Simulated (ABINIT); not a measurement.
Crystal: BaC2.

```
Ba C
1.0
    -2.20352    2.20352    3.63449
     2.20352   -2.20352    3.63449
     2.20352    2.20352   -3.63449
Ba C
1 2
Direct
  0.00000 0.00000 0.00000
  0.41299 0.41299 0.00000
  0.58701 0.58701 0.00000
```

The cell comes from a database or a generator and needn't be the stable form of this composition.

| Quantity | Value |
| --- | --- |
| Program | ABINIT 10.8.3 (patched build) |
| Task | relaxation of cell and atoms |
| Functional | LDA |
| Potentials or basis | PseudoDojo NC SR LDA v0.4.1 standard |
| Cutoff | 1116 eV |
| k mesh | 7 × 7 × 7 |
| Occupations | fermi-dirac, width 0.05 eV |
| Spin | no spin polarisation |

At the start: pressure -3.8 GPa; volume 23.53 Å³/atom.

Q: Where does the relaxation end?

A: Over 10 steps the energy falls by 22.2 meV/atom and the volume is 21.64 Å³/atom (-8.0 %); space group I4/mmm (No. 139, to 0.05 Å).

The path:
```
step  energy change (eV)  largest force (eV/Å)  pressure (GPa)  volume (Å³)
   1              0.0000                0.4364           -3.80        70.59
   2             -0.0148                0.6759           -2.42        69.77
   3             -0.0401                0.7288           -1.46        68.16
   4             -0.0650                0.0815            0.37        64.72
   5             -0.0656                0.0232            0.02        65.02
   6             -0.0659                0.0742           -0.11        65.09
   7             -0.0665                0.0944           -0.18        65.08
   8             -0.0666                0.0445           -0.09        64.99
   9             -0.0667                0.0068           -0.02        64.93
  10             -0.0667                0.0001            0.00        64.92
```

Final structure:
```yaml
crystal:
  lattice:
    - [-2.13362, 2.13362, 3.56496]
    - [2.13362, -2.13362, 3.56496]
    - [2.13362, 2.13362, -3.56496]
  atoms:
    - { symbol: Ba, position: [0.00000, 0.00000, 0.00000] }
    - { symbol: C, position: [0.41195, 0.41195, 0.00000] }
    - { symbol: C, position: [0.58805, 0.58805, 0.00000] }
```

Caveat: this set's barium file shifts pressures by 1 GPa against other sets; this release of the barium file is off.

Run time: a run of the LDA cell relaxation behind this (3 atoms in its input) took 11 min of wall time on 4 MPI ranks of AMD EPYC 7R43 (Zen 3). The command was `mpirun --bind-to none -np 4 abinit run.abi > log 2>&1`. The host was shared with other jobs, which can slow a run.
